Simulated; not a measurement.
# Ti2Sn (P6_3/mmc): a series of runs

Runs on Ti2Sn. Level: PBEsol. Tasks: single point.

Program: an electronic-structure code. These are calculated values, not measurements. Logs are shortened: lines on timing, memory, paths and dates and some standing lists are left out, and cuts for length are marked.

### Step 1. The crystal as given

It takes space group P6_3/mmc (No. 194, hexagonal). The conventional cell has a = 4.653 Å, b = 4.653 Å, c = 5.472 Å, α = 90.00°, β = 90.00°, γ = 120.00°. Sn (site symmetry -6m2) has 11 Ti at 2.69 to 3.01 Å as nearest neighbours. Around Ti (site symmetry -3m) lie 8 Ti at 2.74 to 3.01 Å and 6 Sn at 3.01 Å. Around Ti (site symmetry -6m2) lie 5 Sn at 2.69 to 2.74 Å and 6 Ti at 3.01 Å.

### Step 2. Single point, PBEsol, 17.10 Å³/atom

Input file input.yaml:

```yaml
crystal:
  lattice:
    - [4.653, 0.0, 0.0]
    - [-2.3265, 4.0296162038, 0.0]
    - [0.0, 0.0, 5.472]
  atoms:
    - { symbol: Sn, position: [0.6666666667, 0.3333333333, 0.75] }
    - { symbol: Sn, position: [0.3333333333, 0.6666666667, 0.25] }
    - { symbol: Ti, position: [0.0, 0.0, 0.5] }
    - { symbol: Ti, position: [0.0, 0.0, 0.0] }
    - { symbol: Ti, position: [0.6666666667, 0.3333333333, 0.25] }
    - { symbol: Ti, position: [0.3333333333, 0.6666666667, 0.75] }
hamiltonian:
  xc: pbesol
  pseudopotentials: { kind: paw }
kpoints:
  mp_grid: { grid: [6, 6, 4] }
scf:
  occupations: { method: fermi_dirac, width: 0.05 }
output:
  forces: true
  stress: true
  eigenvalues: true
```

Potentials or basis: built-in PAW.

Started as:

```console
$ dft run input.yaml --threads 2 --pin off --max-ram 5632MiB --backend cpu --events-out ev --progress --plain --runs-dir out
```

Output:

```text
Warning: RAYON_NUM_THREADS=2 ignored (pool sized by the plan → 2); use --threads N
Engine: dft, x86_64-unknown-linux-gnu
Pseudopotentials: kind: paw
Pseudopotential: Sn, paw, valence charge 14, recommended cutoff 420 eV (normal), Sn.paw
Pseudopotential: Ti, paw, valence charge 12, recommended cutoff 420 eV (normal), Ti.paw
Functional definition: PBEsol
  exchange = pbesol_x
  correlation = pbesol_c
Crystal: 6 atoms, lattice volume = 102.599 Å³
Basis set: ecut = 420 eV, 2005 PW (Γ), exchange–correlation on 64×64×80 points (8 copies of the dense FFT grid, shifted against one another)
Bands: 46, of which v1, the nominal top of the filled ones, is band 38 counted from 1 (37 counted from 0)
Symmetry: 24 space group operations
Space group: P63/mmc (ITA 194), of the structure as read, at distance tolerance 4.7e-5 Å
k-points: 21 of 144
Non-local potential: Sn, projectors of the file, l = 0: 2, l = 1: 2, l = 2: 2, l = 3: 2
Non-local potential: Ti, projectors of the file, l = 0: 3, l = 1: 2, l = 2: 3, l = 3: 1
PAW form: soft (Blöchl's): semilocal exchange-correlation on the pseudo side does not see the compensation charge
PAW frozen core: Sn, regenerated for the run's functional, and the local potential with it (the file was generated under x = pbe(κ = 0.804, μ = 0.2195149727645171), c = pbe(β = 0.06672455060314922))
PAW frozen core: Ti, regenerated for the run's functional, and the local potential with it (the file was generated under x = pbe(κ = 0.804, μ = 0.2195149727645171), c = pbe(β = 0.06672455060314922))
PAW one-centre angular grid: Sn, 590 points (default); XC on 64 Gauss nodes
PAW one-centre angular grid: Ti, 590 points (default); XC on 64 Gauss nodes
Initial density: superposition of atomic densities (neutral atoms: chi_scale 0, normalization atom), corrected by the library's trained network
Initial wavefunctions: pseudopotential atomic-orbital guess
Functional: x = pbesol(κ = 0.804, μ = 0.12345679012345678), c = pbesol(β = 0.046)
SCF iter   1: F=—  HF=-21797.480697 eV  |F-HF|=—  |Δ(HF+E_count)|=         —  Δρ=7.40e-3  dr2=6.28e-2  ethr=1.77e-3  ⟨swp⟩=6.5  Hψ=3931  notcnv=0
preconditioner: auto → Kerker (q_TF=auto, 2.595 Å⁻¹)  [metal: Δε(μ)=0.067 eV  Ē_g=12.492 eV  σ=0.050 eV  W_gap=0.30  n_scr=22 (ndim 8)  ℏωp=24.3 eV  f_vac=0.000  D(μ)=3.31/eV (n_scr^D=22)]
SCF iter   2: F=—  HF=-21797.467777 eV  |F-HF|=—  |Δ(HF+E_count)|=   1.29e-2  Δρ=2.61e-3  dr2=8.50e-3  ethr=8.26e-5  ⟨swp⟩=2.0  Hψ=1437  notcnv=0  defer=8
SCF iter   3: F=—  HF=-21797.466106 eV  |F-HF|=—  |Δ(HF+E_count)|=   1.67e-3  Δρ=4.96e-4  dr2=2.20e-4  ethr=1.12e-5  ⟨swp⟩=2.0  Hψ=1168  notcnv=0  defer=8
SCF iter   4: F=—  HF=-21797.466112 eV  |F-HF|=—  |Δ(HF+E_count)|=   6.46e-6  Δρ=1.18e-4  dr2=1.26e-5  ethr=2.89e-7  ⟨swp⟩=2.0  Hψ=1319  notcnv=0  defer=8
SCF iter   5: F=—  HF=-21797.466055 eV  |F-HF|=—  |Δ(HF+E_count)|=   5.69e-5  Δρ=3.42e-5  dr2=9.74e-7  ethr=1.65e-8  ⟨swp⟩=2.7  Hψ=1660  notcnv=0  defer=8
SCF iter   6: F=-21797.466055 eV  HF=-21797.466055 eV  |F-HF|=3.30e-8  |Δ(HF+E_count)|=   2.64e-7  Δρ=6.88e-6  dr2=5.11e-8  ethr=1.32e-10  ⟨swp⟩=8.2  Hψ=3997  notcnv=0
SCF 1 converged in 6 iterations: F = -21797.466055 eV  dr2 = 5.11e-8
SCF converged after 6 iterations
Free energy (F): -21797.466055 eV
Harris-Foulkes:  -21797.466055 eV  (|F-HF|=3.30e-8)
Internal energy: -21797.436979 eV  (E = F + TS)
E sigma→0 (E₀):  -21797.451517 eV
Entropy (-TS):   -0.029076 eV (-4.846 meV/atom)
Fermi energy:    15.234442 eV
--- Per-component energies (eV) ---
  E_band       = -578.699332
  E_kinetic    = 1480.305967
  E_local      = -4255.659547  (includes V_loc(G=0)·N_el)
  E_nonlocal   = -18.555160
  E_hartree    = 2153.712847
  E_xc         = -1151.033253
  E_vxc        = -688.121638  (∫ρ·V_xc dr)
  E_paw        = -12228.259684  (= ΣΔE_a)
  E_vpaw       = -1404.107612  (= ΣTr[D̂ρ^β])
  E_aug_tail   = 0.000464  (compensation charges beyond the density's cutoff)
  E_ewald      = -7779.075830
  E_core_change = 1.127217  (= ΣΔE_core)
  E_smearing   = -0.029076  (= −TS)
  E_closure    = -0.000000  (closes the sum)
  Σ components = -21797.466055   (vs F -21797.466055, Δ=0.00e0)
--- Forces (eV/Å), atoms counted from 1 ---
  atom   1  Sn    -0.00000000     0.00000000     0.00000000
  atom   2  Sn     0.00000000    -0.00000000    -0.00000000
  atom   3  Ti    -0.00000000     0.00000000     0.00000000
  atom   4  Ti     0.00000000     0.00000000     0.00000000
  atom   5  Ti    -0.00000000     0.00000000     0.00000000
  atom   6  Ti     0.00000000    -0.00000000    -0.00000000
  max |Σ_I F_I| component: 1.39e-17 eV/Å
--- Stress (GPa, compression-positive) ---
        3.895228       0.000000       0.000000
        0.000000       3.895228       0.000000
        0.000000       0.000000       6.038183
  P = ⅓ Tr σ = 4.6095 GPa (46.095 kbar)
--- Band table (eV; the first three rows and the last of 21) ---
  k-point 0: bands = ["-41.3304", "-41.3169", "-41.1396", "-41.0665", "-17.8842", "-17.8505", "-17.7707", "-17.7707", "-17.7570", "-17.6961", "-17.6961", "-17.4992", "-17.4992", "-17.4842", "-17.4842", "-17.1338", "-5.8982", "-5.8974", "-5.8389", "-5.8389", "-5.8001", "-5.8001", "-5.7935", "-5.7935", "-5.7778", "-5.7778", "4.9516", "8.0452", "10.9670", "11.8146", "11.8146", "13.2906", "13.2906", "13.7657", "13.9812", "13.9812", "14.2658", "14.2658", "16.1713", "16.1713", "16.5044", "16.8848", "17.2848", "17.2848", "17.5891", "17.5891"]
  k-point 1: bands = ["-41.3279", "-41.3185", "-41.1294", "-41.0776", "-17.8835", "-17.8591", "-17.7599", "-17.7599", "-17.7072", "-17.7072", "-17.6675", "-17.4970", "-17.4970", "-17.4865", "-17.4865", "-17.2276", "-5.8853", "-5.8846", "-5.8316", "-5.8316", "-5.8045", "-5.8045", "-5.7917", "-5.7917", "-5.7802", "-5.7802", "5.2884", "7.4029", "11.4453", "11.9016", "11.9016", "12.7718", "12.7718", "13.8138", "14.3648", "14.3648", "14.3818", "14.3818", "15.5505", "16.4230", "16.4230", "16.9374", "17.3144", "17.3144", "17.4427", "17.4427"]
  k-point 2: bands = ["-41.3228", "-41.3228", "-41.1040", "-41.1040", "-17.8750", "-17.8750", "-17.7336", "-17.7336", "-17.7336", "-17.7336", "-17.4918", "-17.4918", "-17.4918", "-17.4918", "-17.4500", "-17.4500", "-5.8721", "-5.8721", "-5.8165", "-5.8165", "-5.8165", "-5.8165", "-5.7864", "-5.7864", "-5.7864", "-5.7864", "6.2154", "6.2154", "12.2075", "12.2075", "12.2075", "12.2075", "12.6548", "12.6548", "14.5333", "14.5333", "14.5333", "14.5333", "16.0016", "16.0016", "17.0147", "17.0147", "17.0147", "17.0147", "17.4286", "17.4286"]
  k-point 20: bands = ["-41.3184", "-41.3184", "-41.1081", "-41.1081", "-17.9076", "-17.9076", "-17.7417", "-17.7417", "-17.7180", "-17.7180", "-17.5394", "-17.5394", "-17.4522", "-17.4522", "-17.4211", "-17.4211", "-5.8648", "-5.8648", "-5.8148", "-5.8148", "-5.8123", "-5.8123", "-5.8062", "-5.8062", "-5.8017", "-5.8017", "7.3879", "7.3879", "10.5183", "10.5183", "11.5562", "11.5562", "13.2815", "13.2815", "14.8788", "14.8788", "14.9018", "14.9018", "15.3612", "15.3612", "15.9791", "15.9791", "16.7085", "16.7085", "16.9817", "16.9817"]
```

Wall time 1.5 s (2 threads of Intel Xeon 6975P-C (Granite Rapids), shared host); peak memory 0.48 GiB.

Results:

* Free energy: -21797.4661 eV
* Pressure: 4.6 GPa
* Band gap on the k mesh: none (metal or under the smearing width)

Caveat: the PAW data sets come from PBE, with cores solved anew for the run's functional, which leaves a small shift of forces and pressure.

### Step 3. Single point, PBEsol, 17.46 Å³/atom

Changes to input.yaml since step 2:

```diff
@@ -4,3 +4,3 @@
     - [-2.3265, 4.0296162038, 0.0]
-    - [0.0, 0.0, 5.472]
+    - [0.0, 0.0, 5.586]
   atoms:
@@ -23 +23,5 @@
   eigenvalues: true
+  write_density: true
+  write_potential: true
+  elf: true
+  volumetric_format: npy
```

Potentials or basis: built-in PAW.

Started as:

```console
$ dft run input.yaml --threads 2 --pin off --max-ram 5632MiB --backend cpu --events-out ev --progress --plain --runs-dir out
```

Wall time 1.9 s (2 threads of Intel Xeon 6975P-C (Granite Rapids), shared host); peak memory 0.5 GiB.

The run converged. Its results:

- Free energy: -21797.5057 eV
- Pressure: 1.9 GPa

Caveat: the PAW data sets come from PBE, with cores solved anew for the run's functional, which leaves a small shift of forces and pressure.
